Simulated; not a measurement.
# GaPO4: gradients before and after relaxing the atoms

Start: a measured structure from the Crystallography Open Database (COD).

Space group P3_121 (No. 152); a = 4.8990, c = 11.0340 Å, γ = 120.00°.

```
site  Wyckoff  site symmetry       x       y       z
  Ga       3a            .2.  0.4565  0.0000  0.3333
   P       3b            .2.  0.4558  0.0000  0.8333
  O7       6c              1  0.4069  0.3169  0.3928
 O13       6c              1  0.4087  0.2714  0.8723
```

One atom of each set is listed.

All values are calculated (DFT, PBE, plane waves and PAW, scalar-relativistic, 420 eV cutoff, Γ-centred 5×5×2 k-points, Fermi–Dirac smearing 0.02 eV), not measured.

The largest force at the start is 0.92 eV/Å. Relaxing the ions at fixed cell moves them by 0.061 Å at most (atom 15, O) and 0.050 Å rms. End positions:

Ga (0.4525, 0.0000, 0.3333)
P (0.4527, 0.0000, 0.8333)
O7 (0.4041, 0.3251, 0.3897)
O13 (0.4042, 0.2783, 0.8689)

```
site  moved (Å)                         first shell before                          first shell after  V_zz before (10²¹ V/m²)  η before
  Ga      0.019                         4 O at 1.81–1.82 Å                         4 O at 1.83–1.84 Å                     2.93      0.43
   P      0.015                         4 O at 1.52–1.53 Å                              4 O at 1.55 Å                    -0.54      0.28
  O7      0.059  1 P at 1.53 Å, 1 Ga at 1.81 Å, angle 135°  1 P at 1.55 Å, 1 Ga at 1.83 Å, angle 132°                    11.40      0.40
 O13      0.061  1 P at 1.52 Å, 1 Ga at 1.82 Å, angle 134°  1 P at 1.55 Å, 1 Ga at 1.84 Å, angle 131°                    11.11      0.31
```

Problem. How do the gradients change?

Solution. 

```csv
site,V_zz after,η after,change of V_zz
Ga,2.64,0.49,-0.29
P,0.25,0.83,–
O7,11.53,0.47,+0.13
O13,11.37,0.39,+0.26
```

The largest change of V_zz along a kept axis is on Ga, from 2.93 to 2.64. The whole tensor moves most on O7, by 0.67 along its most changed direction. In per cent, |V_zz| changes by -10 on Ga, +1 to +2 on O (all sites that start above 0.5, bar those whose gradient vanishes or changes sign or whose main axis turns by over 40°). On P the largest principal value lies along another axis in the second run, so the two V_zz can't be compared directly.

Cost: of two timed runs behind this (inputs of 18 atoms), the shorter took 19 s of wall time and the longer 72 s, on one thread of Intel Xeon Platinum 8488C (Sapphire Rapids). Launch command: `dft run input.yaml --threads 1 --pin off --max-ram 2560MiB --backend cpu --events-out ev --progress --plain --runs-dir out`. The hosts were shared with other jobs. The program was a development build.
